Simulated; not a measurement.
## Competing spin states in LiMnO2

```
CELL_PARAMETERS angstrom
2.80800 0.00000 0.00000
0.00000 4.57400 0.00000
0.00000 0.00000 5.75200
ATOMIC_POSITIONS crystal
Li 0.00000 0.00000 0.11610
Li 0.50000 0.50000 0.88390
Mn 0.00000 0.00000 0.63477
Mn 0.50000 0.50000 0.36523
O 0.00000 0.50000 0.14230
O 0.50000 0.00000 0.85770
O 0.00000 0.50000 0.59930
O 0.50000 0.00000 0.40070
```

Computed with plane-wave PAW DFT: PBE, 420 eV cutoff, 8×5×4 Γ-centred mesh, fermi-dirac occupations of width 0.050 eV. The atoms are fixed and numbered as listed; spin is collinear, without spin-orbit coupling.

The cycle has several fixed points for this cell. Moments (μB):

| state | Mn3 | Mn4 | other atoms together | size of the net moment a cell |
| --- | --- | --- | --- | --- |
| A | 3.07 | -3.07 | 0.00 | 0.00 |
| B | 0.00 | 0.00 | 0.00 | 0.00 |
| C | 3.13 | 3.13 | 0.50 | 7.98 |

Site moments are taken in small spheres that don't touch (radius about 0.4 of the atom's shortest bond), so those of the magnetic atoms read low, and they needn't add up to the net moment. State B was run without spin polarisation.

Problem. Which state has the lowest energy at zero smearing, and how far up are the others?

Solution. State A (antiparallel, compensated) is lowest; C (parallel moments) lies 13.0 meV above it, B (without moments) lies 361 meV above it, all counted an atom of the cell.

Problem. Compare the parallel order C with the antiparallel order A.

Solution. Between C and A the moments keep their size (3.13 against 3.07 μB in the mean), so the difference mostly measures the exchange between the flipped sites: the antiparallel order gains 52 meV for each Mn atom. The nearest flipped pair stands 3.10 Å apart. Flipped pairs are linked through O; the widest Mn–O–Mn angle among the nearer links is 94°, at 3.10 Å between the metal atoms.

Problem. What does magnetism gain here?

Solution. 361 meV an atom of the cell, or 1443 meV for each Mn atom, against state B, which has none. A run without spin would miss this and give wrong energies and forces. That state isn't the paramagnet, which keeps its moments, so this is no ordering energy.

The cell is that of a Crystallography Open Database entry, unchanged.

Caveats: only orders that fit this cell and collinear spins were tried, so the true order may need a larger cell or canted moments; atoms and cell are not relaxed, and each state would relax in its own way; semilocal functionals without U often misplace the states of 3d oxides, halides and chalcogenides; the k mesh is coarse, so differences of a few meV are uncertain where a state is a metal; one start a pattern, so a lower state of the same pattern may exist; the nearest magnetic pairs stand parallel in every state found, so their coupling isn't measured.
